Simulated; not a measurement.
SnCl4 on the (100) surface of Al, space group Fm-3m (No. 225) (top face towards +c; held atoms: 1, 2, 3, 4, 5, 6, 7, 8, 9, 10, 11, 12, 13, 14, 15, 16, 17, 18), one molecule per 71.4 Å². Starting structure (heteroatom down, lowest atom Cl over a hollow over Al site; the molecule's atoms stand last):

```xyz
41
Lattice="8.4486 0.0000 0.0000 0.0000 8.4486 0.0000 0.0000 0.0000 27.0408" Properties=species:S:1:pos:R:3 pbc="T T T"
Al    1.4081    1.4081    8.0000
Al    1.4081    4.2243    8.0000
Al    1.4081    7.0405    8.0000
Al    4.2243    1.4081    8.0000
Al    4.2243    4.2243    8.0000
Al    4.2243    7.0405    8.0000
Al    7.0405    1.4081    8.0000
Al    7.0405    4.2243    8.0000
Al    7.0405    7.0405    8.0000
Al    2.8162    2.8162    9.9914
Al    2.8162    5.6324    9.9914
Al    2.8162    0.0000    9.9914
Al    5.6324    2.8162    9.9914
Al    5.6324    5.6324    9.9914
Al    5.6324    0.0000    9.9914
Al    0.0000    2.8162    9.9914
Al    0.0000    5.6324    9.9914
Al    0.0000    0.0000    9.9914
Al    4.2243    4.2243   12.2053
Al    4.2243    7.0405   12.2053
Al    4.2243    1.4081   12.2053
Al    7.0405    4.2243   12.2053
Al    7.0405    7.0405   12.2053
Al    7.0405    1.4081   12.2053
Al    1.4081    4.2243   12.2053
Al    1.4081    7.0405   12.2053
Al    1.4081    1.4081   12.2053
Al    5.6324    5.6324   14.3059
Al    5.6324    0.0000   14.3059
Al    5.6324    2.8162   14.3059
Al    0.0000    5.6324   14.3059
Al    0.0000    0.0000   14.3059
Al    0.0000    2.8162   14.3059
Al    2.8162    5.6324   14.3059
Al    2.8162    0.0000   14.3059
Al    2.8162    2.8162   14.3059
Sn    7.0405    1.4081   18.4859
Cl    5.3475    2.7629   19.2526
Cl    9.0604    2.1970   19.2526
Cl    7.0405    1.4081   16.1859
Cl    6.7138   -0.7356   19.2526
```

All numbers below come from an electronic-structure code, DFT PBE+D3(BJ), scalar-relativistic, plane waves, PAW. Cutoff 420 eV; k points 3×3×1 on the computed 41-atom cell (Γ-centred); Gaussian smearing, width 0.10 eV; no spin polarisation. The cell repeats along c with a dipole correction in the vacuum.

E_ads is per molecule, from the clean relaxed slab and the free relaxed molecule; negative means bound; no zero-point or thermal terms, forces under 0.04 eV/Å, and the free molecule is spin-polarised where open-shell. Heights count from the highest slab atom.

Question: What does it relax to?

Answer: E_ads = -2.41 eV; the molecule splits into Cl + SnCl3. Final structure after 53 steps:

```
CELL_PARAMETERS angstrom
8.44864 0.00000 0.00000
0.00000 8.44864 0.00000
0.00000 0.00000 27.04079
ATOMIC_POSITIONS crystal
Al 0.16667 0.16667 0.29585
Al 0.16667 0.50000 0.29585
Al 0.16667 0.83333 0.29585
Al 0.50000 0.16667 0.29585
Al 0.50000 0.50000 0.29585
Al 0.50000 0.83333 0.29585
Al 0.83333 0.16667 0.29585
Al 0.83333 0.50000 0.29585
Al 0.83333 0.83333 0.29585
Al 0.33333 0.33333 0.36949
Al 0.33333 0.66667 0.36949
Al 0.33333 0.00000 0.36949
Al 0.66667 0.33333 0.36949
Al 0.66667 0.66667 0.36949
Al 0.66667 0.00000 0.36949
Al 0.00000 0.33333 0.36949
Al 0.00000 0.66667 0.36949
Al 0.00000 0.00000 0.36949
Al 0.49967 0.50061 0.45220
Al 0.49984 0.83496 0.44985
Al 0.49964 0.16494 0.44958
Al 0.83129 0.49496 0.45441
Al 0.83296 0.83233 0.44849
Al 0.83158 0.16269 0.45045
Al 0.16344 0.49819 0.44898
Al 0.16635 0.83101 0.44814
Al 0.16340 0.16769 0.45001
Al 0.66653 0.68323 0.52749
Al 0.67498 0.00830 0.54023
Al 0.66129 0.32747 0.52690
Al 0.99965 0.66445 0.52529
Al 0.00165 0.99129 0.52313
Al 0.99555 0.32104 0.53492
Al 0.32624 0.66942 0.52527
Al 0.33725 0.00051 0.52552
Al 0.32715 0.33009 0.52465
Sn 0.80191 0.22311 0.68444
Cl 0.97237 0.03822 0.72602
Cl 0.03103 0.30821 0.62264
Cl 0.64894 0.50926 0.59763
Cl 0.67635 0.99569 0.62806
```

Each end is the local minimum that its start leads to. The pieces were run without spin polarisation.

Wall-clock times, where recorded: PBE+D3(BJ) cell relaxation, 2.6 s on 2 threads; PBE+D3(BJ) single point (3 runs, 5 to 41 atoms), 13 to 31 s each on 4 threads; PBE+D3(BJ) relaxation (4 runs, 5 to 41 atoms), 9.9 s to 39 min each on 4 threads. They ran on various Arm Neoverse and Intel Xeon processors. Launch command of the longest: `dft run input.yaml --threads 4 --pin off --max-ram 10240MiB --backend cpu --events-out ev --progress --plain --runs-dir out`. Each time covers all that its run computed. The hosts were shared, so the times are rough. The program was a development build.
